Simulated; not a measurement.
H2Se on the (110) surface of CaF$_{2}$, space group Fm-3m (No. 225) (top face towards +c; held atoms: 1, 2, 3, 4, 5, 6, 7, 8, 9, 10, 11, 12), one molecule per 42.9 Å². Starting structure (random tilt, lowest atom H over a bridge F-Ca site; the molecule's atoms stand last):

```
CELL_PARAMETERS angstrom
7.79293 0.00000 0.00000
0.00000 5.51044 0.00000
0.00000 0.00000 25.12160
ATOMIC_POSITIONS crystal
Ca 0.25000 0.50000 0.31845
Ca 0.75000 0.50000 0.31845
F 0.50000 0.75000 0.31845
F 0.00000 0.75000 0.31845
F 0.50000 0.25000 0.31845
F 0.00000 0.25000 0.31845
Ca 0.50000 0.00000 0.39600
Ca 0.00000 0.00000 0.39600
F 0.75000 0.25000 0.39600
F 0.25000 0.25000 0.39600
F 0.75000 0.75000 0.39600
F 0.25000 0.75000 0.39600
Ca 0.75000 0.50000 0.47732
Ca 0.25000 0.50000 0.47732
F 0.00000 0.74850 0.47341
F 0.50000 0.74850 0.47341
F 0.00000 0.25150 0.47341
F 0.50000 0.25150 0.47341
Ca 0.00000 0.00000 0.54468
Ca 0.50000 0.00000 0.54468
F 0.25000 0.23691 0.55169
F 0.75000 0.23691 0.55169
F 0.25000 0.76309 0.55169
F 0.75000 0.76309 0.55169
Se 0.75870 0.32256 0.66952
H 0.84623 0.19281 0.71636
H 0.62500 0.11846 0.66553
```

These are results of DFT PBE, scalar-relativistic, plane waves, PAW, not measurements. Cutoff 420 eV; k points 2×3×1 on the computed 27-atom cell (Γ-centred); Gaussian smearing, width 0.05 eV; no spin polarisation. The cell repeats along c with a dipole correction in the vacuum.

E_ads is per molecule, from the clean relaxed slab and the free relaxed molecule; negative means bound; no zero-point or thermal terms, forces under 0.04 eV/Å, and the free molecule is spin-polarised where open-shell. Heights count from the highest slab atom.

Problem. How strongly does it adsorb?

Solution. -0.22 eV.

Problem. Does the molecule survive, and how close does it come to the surface?

Solution. It stays whole. Its lowest atom lies 2.61 Å over the highest slab atom; shortest contacts Se–Ca 3.22 Å.

Problem. How does the dipole along +c change?

Solution. The dipole changes by +0.120 e·Å a cell.

Each end is the local minimum that its start leads to. This functional has no dispersion correction, so weak binding is underestimated.

Wall times, where recorded: PBE cell relaxation (3 atoms), 2.6 s; PBE single point (3 runs, 3 to 27 atoms), 1.3 to 10 s each; PBE relaxation (5 runs, 3 to 27 atoms), 9.8 s to 5.7 min each. They ran on 4 threads of various AMD EPYC, Arm Neoverse and Intel Xeon processors. Launch command of the longest: `dft run input.yaml --threads 4 --pin off --max-ram 10240MiB --backend cpu --events-out ev --progress --plain --runs-dir out`. The times give a sense of scale, and aren't a controlled comparison. The hosts were shared with other jobs. The program was a development build.
